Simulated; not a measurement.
An input for the program (SnSb (Stistaite)):

The input input.yaml:

```yaml
crystal:
  lattice:
    - [2.1817523353, 1.2596352981, 3.6207757799]
    - [-2.1817523353, 1.2596352981, 3.6207757799]
    - [0.0, -2.5192705961, 3.6207757799]
  atoms:
    - { symbol: Sb, position: [0.5, 0.5, 0.5], spin: 0.2 }
    - { symbol: Sn, position: [0.0, 0.0, 0.0], spin: 0.2 }
hamiltonian:
  xc: r2scan0
  pseudopotentials: { kind: paw }
kpoints:
  mp_grid: { grid: [6, 6, 6] }
scf:
  occupations: { method: fixed }
output:
  forces: true
  stress: true
  eigenvalues: true
magnetization:
  spin_polarized: true
accuracy: high
```

Potentials or basis: built-in PAW.

Launch:

```sh
$ dft run input.yaml --threads 1 --pin off --max-ram 2560MiB --backend cpu --events-out ev --progress --plain --runs-dir out
```

Problem. How does this run end?

Solution. The run stopped without a result. It printed:

Output:

```text
Error: inconsistent input (scf.occupations.method, magnetization): a σ = 0 step fill (method: fixed, or a smearing width below the step floor) cannot realise an odd electron count (29) without a locked total moment — the per-k integer fill puts the same N_el/2 bands in each spin channel; set magnetization.spin_polarized: true with magnetization.spin_locking.lock_magnetization: hard and an odd magnetization.initial_magnetization (the unpaired electron then fills one channel), or use a smearing method with a finite width, such as fermi_dirac
```

The run behind this (2 atoms in its input) lasted 1 s of wall time on one thread of Arm Neoverse V2, with a peak memory of 0.082 GiB. The host was shared, and the program was a development build.
